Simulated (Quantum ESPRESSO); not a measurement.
# Hf (Im-3m) in Quantum ESPRESSO: further runs, part 2 of 2

Quantum ESPRESSO 7.5. Earlier steps stand in the parts before.

## Step 3: Band structure, PBE

pw.in

```
&CONTROL
  calculation = 'scf'
  prefix = 'pwscf'
  outdir = './tmp'
  pseudo_dir = './pseudo'
  tprnfor = .true.
  tstress = .true.
  disk_io = 'low'
/
&SYSTEM
  ibrav = 0
  A = 3.12635171
  nat = 1
  ntyp = 1
  ecutwfc = 58
  nbnd = 12
  occupations = 'smearing'
  smearing = 'fd'
  degauss = 0.00367493
/
&ELECTRONS
  conv_thr = 2d-10
  electron_maxstep = 120
  mixing_beta = 0.5
/
ATOMIC_SPECIES
Hf   178.4900 Hf.upf
CELL_PARAMETERS alat
  -0.5773502688    0.5773502688    0.5773502688
   0.5773502688   -0.5773502688    0.5773502688
   0.5773502688    0.5773502688   -0.5773502688
ATOMIC_POSITIONS alat
Hf     0.0000000000    0.0000000000    0.0000000000
K_POINTS automatic
10 10 10 0 0 0
```

bands.in

```
&CONTROL
  calculation = 'bands'
  prefix = 'pwscf'
  outdir = './tmp'
  pseudo_dir = './pseudo'
  disk_io = 'low'
  verbosity = 'high'
/
&SYSTEM
  ibrav = 0
  A = 3.12635171
  nat = 1
  ntyp = 1
  ecutwfc = 58
  nbnd = 12
  occupations = 'smearing'
  smearing = 'fd'
  degauss = 0.00367493
/
&ELECTRONS
  conv_thr = 1d-08
  electron_maxstep = 120
  mixing_beta = 0.5
  diago_full_acc = .true.
/
ATOMIC_SPECIES
Hf   178.4900 Hf.upf
CELL_PARAMETERS alat
  -0.5773502688    0.5773502688    0.5773502688
   0.5773502688   -0.5773502688    0.5773502688
   0.5773502688    0.5773502688   -0.5773502688
ATOMIC_POSITIONS alat
Hf     0.0000000000    0.0000000000    0.0000000000
K_POINTS crystal
60
 0.0000000000  0.0000000000  0.0000000000 1
 0.0416666667 -0.0416666667  0.0416666667 1
 0.0833333333 -0.0833333333  0.0833333333 1
 0.1250000000 -0.1250000000  0.1250000000 1
 0.1666666667 -0.1666666667  0.1666666667 1
 0.2083333333 -0.2083333333  0.2083333333 1
 0.2500000000 -0.2500000000  0.2500000000 1
 0.2916666667 -0.2916666667  0.2916666667 1
 0.3333333333 -0.3333333333  0.3333333333 1
 0.3750000000 -0.3750000000  0.3750000000 1
 0.4166666667 -0.4166666667  0.4166666667 1
 0.4583333333 -0.4583333333  0.4583333333 1
 0.5000000000 -0.5000000000  0.5000000000 1
 0.4375000000 -0.4375000000  0.5000000000 1
 0.3750000000 -0.3750000000  0.5000000000 1
 0.3125000000 -0.3125000000  0.5000000000 1
 0.2500000000 -0.2500000000  0.5000000000 1
 0.1875000000 -0.1875000000  0.5000000000 1
 0.1250000000 -0.1250000000  0.5000000000 1
 0.0625000000 -0.0625000000  0.5000000000 1
 0.0000000000  0.0000000000  0.5000000000 1
 0.0000000000  0.0000000000  0.4444444444 1
 0.0000000000  0.0000000000  0.3888888889 1
 0.0000000000  0.0000000000  0.3333333333 1
 0.0000000000  0.0000000000  0.2777777778 1
 0.0000000000  0.0000000000  0.2222222222 1
 0.0000000000  0.0000000000  0.1666666667 1
 0.0000000000  0.0000000000  0.1111111111 1
 0.0000000000  0.0000000000  0.0555555556 1
 0.0000000000  0.0000000000  0.0000000000 1
 0.0227272727  0.0227272727  0.0227272727 1
 0.0454545455  0.0454545455  0.0454545455 1
 0.0681818182  0.0681818182  0.0681818182 1
 0.0909090909  0.0909090909  0.0909090909 1
 0.1136363636  0.1136363636  0.1136363636 1
 0.1363636364  0.1363636364  0.1363636364 1
 0.1590909091  0.1590909091  0.1590909091 1
 0.1818181818  0.1818181818  0.1818181818 1
 0.2045454545  0.2045454545  0.2045454545 1
 0.2272727273  0.2272727273  0.2272727273 1
 0.2500000000  0.2500000000  0.2500000000 1
 0.2708333333  0.1875000000  0.2708333333 1
 0.2916666667  0.1250000000  0.2916666667 1
 0.3125000000  0.0625000000  0.3125000000 1
 0.3333333333  0.0000000000  0.3333333333 1
 0.3541666667 -0.0625000000  0.3541666667 1
 0.3750000000 -0.1250000000  0.3750000000 1
 0.3958333333 -0.1875000000  0.3958333333 1
 0.4166666667 -0.2500000000  0.4166666667 1
 0.4375000000 -0.3125000000  0.4375000000 1
 0.4583333333 -0.3750000000  0.4583333333 1
 0.4791666667 -0.4375000000  0.4791666667 1
 0.5000000000 -0.5000000000  0.5000000000 1
 0.2500000000  0.2500000000  0.2500000000 1
 0.2083333333  0.2083333333  0.2916666667 1
 0.1666666667  0.1666666667  0.3333333333 1
 0.1250000000  0.1250000000  0.3750000000 1
 0.0833333333  0.0833333333  0.4166666667 1
 0.0416666667  0.0416666667  0.4583333333 1
 0.0000000000  0.0000000000  0.5000000000 1
```

Potentials or basis: PseudoDojo 0.4.1 SR PBE standard.

Command:

```bash
$ OMP_NUM_THREADS=1 pw.x -in pw.in > pw.out
$ OMP_NUM_THREADS=1 pw.x -in bands.in > bands.out
```

pw.out:

```text
This program is part of the open-source Quantum ESPRESSO suite
     for quantum simulation of materials; please cite
[... 9 lines left out ...]
     --------------------
     sticks:   dense  smooth     PW     G-vecs:    dense   smooth      PW
     Sum         611     611    221                 9453     9453    2123

     Using Slab Decomposition

     bravais-lattice index     =            0
     lattice parameter (alat)  =       5.9079  a.u.
     unit-cell volume          =     158.7407 (a.u.)^3
     number of atoms/cell      =            1
     number of atomic types    =            1
     number of electrons       =        12.00
     number of Kohn-Sham states=           12
     kinetic-energy cutoff     =      58.0000  Ry
     charge density cutoff     =     232.0000  Ry
     scf convergence threshold =      2.0E-10
     mixing beta               =       0.5000
     number of iterations used =            8  plain     mixing
     Exchange-correlation= PBE
                           (   1   4   3   4   0   0   0)

     celldm(1)=   5.907949  celldm(2)=   0.000000  celldm(3)=   0.000000
     celldm(4)=   0.000000  celldm(5)=   0.000000  celldm(6)=   0.000000

     crystal axes: (cart. coord. in units of alat)
               a(1) = (  -0.577350   0.577350   0.577350 )
               a(2) = (   0.577350  -0.577350   0.577350 )
               a(3) = (   0.577350   0.577350  -0.577350 )

     reciprocal axes: (cart. coord. in units 2 pi/alat)
[... 84 lines left out ...]

     Self-consistent Calculation

     iteration #  1     ecut=    58.00 Ry     beta= 0.50
     Davidson diagonalization with overlap
     ethr =  1.00E-02,  avg # of iterations =  4.2

     Threshold (ethr) on eigenvalues was too large:
     Diagonalizing with lowered threshold

     Davidson diagonalization with overlap
     ethr =  1.48E-04,  avg # of iterations =  2.2

     total energy              =    -112.81240299 Ry
     estimated scf accuracy    <       0.01867851 Ry
[... 12 lines left out ...]
     total energy              =    -112.81374883 Ry
     estimated scf accuracy    <       0.00008764 Ry

     iteration #  4     ecut=    58.00 Ry     beta= 0.50
     Davidson diagonalization with overlap
     c_bands:  1 eigenvalues not converged
     ethr =  7.30E-07,  avg # of iterations =  3.6

     total energy              =    -112.81375544 Ry
     estimated scf accuracy    <       0.00000194 Ry

     iteration #  5     ecut=    58.00 Ry     beta= 0.50
     Davidson diagonalization with overlap
     ethr =  1.62E-08,  avg # of iterations =  2.6
[... 18 lines left out ...]
     iteration #  8     ecut=    58.00 Ry     beta= 0.50
     Davidson diagonalization with overlap
     ethr =  3.37E-12,  avg # of iterations =  2.0

     End of self-consistent calculation

          k = 0.0000 0.0000 0.0000 (  1205 PWs)   bands (ev):

   -48.2471 -16.5270 -16.5270 -16.5270   6.6031  14.9674  14.9674  14.9674
    17.6083  17.6083  26.4681  26.4681
[... 228 lines left out ...]
   -48.1524 -17.0150 -17.0150 -17.0150  11.1159  11.1159  19.8955  19.8955
    19.8955  20.2946  20.2946  20.2946

     the Fermi energy is    13.4804 ev

!    total energy              =    -112.81375629 Ry
     estimated scf accuracy    <          3.8E-12 Ry
     smearing contrib. (-TS)   =      -0.00112875 Ry
     internal energy E=F+TS    =    -112.81262754 Ry

     The total energy is F=E-TS. E is the sum of the following terms:
     one-electron contribution =     -22.18303117 Ry
     hartree contribution      =      14.64942745 Ry
     xc contribution           =     -28.46043250 Ry
     ewald contribution        =     -76.81859132 Ry

     convergence has been achieved in   8 iterations

     Forces acting on atoms (cartesian axes, Ry/au):

     atom    1 type  1   force =     0.00000000    0.00000000    0.00000000

     Total force =     0.000000     Total SCF correction =     0.000000

     Computing stress (Cartesian axis) and pressure

          total   stress  (Ry/bohr**3)                   (kbar)     P=      -48.57
  -0.00033019   0.00000000   0.00000000          -48.57        0.00        0.00
   0.00000000  -0.00033019   0.00000000            0.00      -48.57        0.00
   0.00000000   0.00000000  -0.00033019            0.00        0.00      -48.57

=------------------------------------------------------------------------------=
   JOB DONE.
=------------------------------------------------------------------------------=
```

bands.out:

```text
This program is part of the open-source Quantum ESPRESSO suite
     for quantum simulation of materials; please cite
         "P. Giannozzi et al., J. Phys.:Condens. Matter 21 395502 (2009);
         "P. Giannozzi et al., J. Phys.:Condens. Matter 29 465901 (2017);
         "P. Giannozzi et al., J. Chem. Phys. 152 154105 (2020);
     in publications or presentations arising from this work. More details at
[... 810 lines left out ...]
    17.6083  17.6083  26.4681  26.4681
[... 293 lines left out ...]
   -48.1934 -17.2174 -16.7538 -16.5291  10.2527  13.0669  14.3520  17.4108
    18.3665  20.6624  22.9897  23.7057

=------------------------------------------------------------------------------=
   JOB DONE.
=------------------------------------------------------------------------------=
```

What came out:

- Free energy: -1534.9093 eV
- Pressure: -4.9 GPa
- Band gap on the k mesh: none (metal or under the smearing width)

Levels at the corners of the path, in eV from the Fermi level:
| point | band 4 | band 5 | band 6 | band 7 | band 8 | band 9 |
| --- | --- | --- | --- | --- | --- | --- |
| Γ | -30.01 | -6.88 | 1.49 | 1.49 | 1.49 | 4.13 |
| H | -30.50 | -2.36 | -2.36 | 6.42 | 6.42 | 6.42 |
| N | -30.01 | -3.23 | -0.41 | 0.87 | 3.93 | 4.89 |
| Γ | -30.01 | -6.88 | 1.49 | 1.49 | 1.49 | 4.13 |
| P | -30.35 | -0.64 | -0.64 | -0.64 | 5.03 | 5.03 |
| H | -30.50 | -2.36 | -2.36 | 6.42 | 6.42 | 6.42 |
| P | -30.35 | -0.64 | -0.64 | -0.64 | 5.03 | 5.03 |
| N | -30.01 | -3.23 | -0.41 | 0.87 | 3.93 | 4.89 |

Caveat: spin-orbit coupling is left out, which moves the levels of the heavy elements.

## Step 4: Band structure, PBE, spin-orbit coupling, no magnetisation

pw.in

```
&CONTROL
  calculation = 'scf'
  prefix = 'pwscf'
  outdir = './tmp'
  pseudo_dir = './pseudo'
  tprnfor = .true.
  tstress = .true.
  disk_io = 'low'
/
&SYSTEM
  ibrav = 0
  nat = 1
  ntyp = 1
  ecutwfc = 58
  nbnd = 24
  occupations = 'smearing'
  smearing = 'fd'
  degauss = 0.00367493
  noncolin = .true.
  lspinorb = .true.
/
&ELECTRONS
  conv_thr = 2d-10
  electron_maxstep = 120
  mixing_beta = 0.5
/
ATOMIC_SPECIES
Hf   178.4900 Hf.upf
CELL_PARAMETERS angstrom
  -1.8050000000    1.8050000000    1.8050000000
   1.8050000000   -1.8050000000    1.8050000000
   1.8050000000    1.8050000000   -1.8050000000
ATOMIC_POSITIONS crystal
Hf     0.0000000000    0.0000000000    0.0000000000
K_POINTS automatic
10 10 10 0 0 0
```

Edit bands.in of step 3 so:

```diff
@@ -10,3 +10,2 @@
   ibrav = 0
-  A = 3.12635171
   nat = 1
@@ -14,3 +13,3 @@
   ecutwfc = 58
-  nbnd = 12
+  nbnd = 24
   occupations = 'smearing'
@@ -18,2 +17,4 @@
   degauss = 0.00367493
+  noncolin = .true.
+  lspinorb = .true.
 /
@@ -27,7 +28,7 @@
 Hf   178.4900 Hf.upf
-CELL_PARAMETERS alat
-  -0.5773502688    0.5773502688    0.5773502688
-   0.5773502688   -0.5773502688    0.5773502688
-   0.5773502688    0.5773502688   -0.5773502688
-ATOMIC_POSITIONS alat
+CELL_PARAMETERS angstrom
+  -1.8050000000    1.8050000000    1.8050000000
+   1.8050000000   -1.8050000000    1.8050000000
+   1.8050000000    1.8050000000   -1.8050000000
+ATOMIC_POSITIONS crystal
 Hf     0.0000000000    0.0000000000    0.0000000000
```

Potentials or basis: PseudoDojo 0.4 FR PBE standard.

Command:

```bash
$ OMP_NUM_THREADS=1 pw.x -in pw.in > pw.out
$ OMP_NUM_THREADS=1 pw.x -in bands.in > bands.out
```

It converged, with:

| Quantity | Value |
| --- | --- |
| Free energy | -1538.2323 eV |
| Pressure | -4.9 GPa |
| Band gap on the k mesh | none (metal or under the smearing width) |

Levels at the corners of the path, in eV from the Fermi level:
```tsv
point	band 8	band 9	band 10	band 11	band 12	band 13	band 14	band 15	band 16	band 17
Γ	-27.73	-6.85	-6.85	1.38	1.38	1.38	1.38	1.71	1.71	4.18
H	-28.32	-2.36	-2.36	-2.36	-2.36	5.60	5.60	6.28	6.28	6.28
N	-27.85	-3.21	-3.21	-0.41	-0.41	0.82	0.82	3.95	3.95	4.90
Γ	-27.73	-6.85	-6.85	1.38	1.38	1.38	1.38	1.71	1.71	4.18
P	-28.15	-0.99	-0.99	-0.47	-0.47	-0.47	-0.47	5.05	5.05	5.05
H	-28.32	-2.36	-2.36	-2.36	-2.36	5.60	5.60	6.28	6.28	6.28
P	-28.15	-0.99	-0.99	-0.47	-0.47	-0.47	-0.47	5.05	5.05	5.05
N	-27.85	-3.21	-3.21	-0.41	-0.41	0.82	0.82	3.95	3.95	4.90
```

## Step 5: Band structure, LDA

pw.in

```
&CONTROL
  calculation = 'scf'
  prefix = 'pwscf'
  outdir = './tmp'
  pseudo_dir = './pseudo'
  tprnfor = .true.
  tstress = .true.
  disk_io = 'low'
/
&SYSTEM
  ibrav = 0
  nat = 1
  ntyp = 1
  ecutwfc = 58
  nbnd = 12
  occupations = 'smearing'
  smearing = 'fd'
  degauss = 0.00367493
/
&ELECTRONS
  conv_thr = 2d-10
  electron_maxstep = 120
  mixing_beta = 0.5
/
ATOMIC_SPECIES
Hf   178.4900 Hf.upf
CELL_PARAMETERS bohr
  -3.4109556549    3.4109556549    3.4109556549
   3.4109556549   -3.4109556549    3.4109556549
   3.4109556549    3.4109556549   -3.4109556549
ATOMIC_POSITIONS bohr
Hf     0.0000000000    0.0000000000    0.0000000000
K_POINTS automatic
10 10 10 0 0 0
```

Edit bands.in of step 4 so:

```diff
@@ -13,3 +13,3 @@
   ecutwfc = 58
-  nbnd = 24
+  nbnd = 12
   occupations = 'smearing'
@@ -17,4 +17,2 @@
   degauss = 0.00367493
-  noncolin = .true.
-  lspinorb = .true.
 /
@@ -28,7 +26,7 @@
 Hf   178.4900 Hf.upf
-CELL_PARAMETERS angstrom
-  -1.8050000000    1.8050000000    1.8050000000
-   1.8050000000   -1.8050000000    1.8050000000
-   1.8050000000    1.8050000000   -1.8050000000
-ATOMIC_POSITIONS crystal
+CELL_PARAMETERS bohr
+  -3.4109556549    3.4109556549    3.4109556549
+   3.4109556549   -3.4109556549    3.4109556549
+   3.4109556549    3.4109556549   -3.4109556549
+ATOMIC_POSITIONS bohr
 Hf     0.0000000000    0.0000000000    0.0000000000
```

Potentials or basis: PseudoDojo 0.4.1 SR LDA standard.

Command:

```bash
$ OMP_NUM_THREADS=1 pw.x -in pw.in > pw.out
$ OMP_NUM_THREADS=1 pw.x -in bands.in > bands.out
```

Hardware: 1 thread of AMD EPYC 9R14 (Zen 4), shared host.

It converged, with:

* Free energy: -1535.7100 eV
* Pressure: -13.5 GPa
* Band gap on the k mesh: none (metal or under the smearing width)

Levels at the corners of the path, in eV from the Fermi level:
```
point  band 3  band 4  band 5  band 6  band 7  band 8  band 9  band 10
    Γ  -29.97  -29.97   -6.86    1.41    1.41    1.41    4.06     4.06
    H  -30.47  -30.47   -2.36   -2.36    6.34    6.34    6.34     6.87
    N  -30.20  -29.97   -3.24   -0.47    0.99    3.84    4.79     7.10
    Γ  -29.97  -29.97   -6.86    1.41    1.41    1.41    4.06     4.06
    P  -30.32  -30.32   -0.62   -0.62   -0.62    4.93    4.93     5.08
    H  -30.47  -30.47   -2.36   -2.36    6.34    6.34    6.34     6.87
    P  -30.32  -30.32   -0.62   -0.62   -0.62    4.93    4.93     5.08
    N  -30.20  -29.97   -3.24   -0.47    0.99    3.84    4.79     7.10
```

Caveat: spin-orbit coupling is left out, which moves the levels of the heavy elements.

## Step 6: The runs side by side

```tsv
level	potentials or basis	spin	cutoff (eV)	SCF threshold	form of the LDA correlation	gap on the mesh (eV)	pressure (GPa)
r2SCAN	SG15 PBE 1.2	off	884	1e-08 Ry	-	none	-
PBE	PseudoDojo 0.4.1 SR PBE standard	off	789	2e-10 Ry	-	none	-4.9
PBE	PseudoDojo 0.4 FR PBE standard	SOC, no magnetisation	789	2e-10 Ry	-	none	-4.9
LDA	PseudoDojo 0.4.1 SR LDA standard	off	789	2e-10 Ry	PW92	none	-13.5
```

Alike in all rows: task band structure; cell as given; k mesh 10 × 10 × 10; smearing fermi-dirac 0.05 eV.

Caveats: spin-orbit coupling is left out, which moves the levels of the heavy elements (some runs); the potentials were made for another functional, which shifts forces and pressure (some runs); with symmetry on, this program's meta-GGA energies come out too high by up to tenths of an eV an atom and by a volume-dependent amount, so energies, forces, stress and fitted or relaxed cells aren't listed (some runs).

Absolute energies hang on the potentials; compare differences alone.
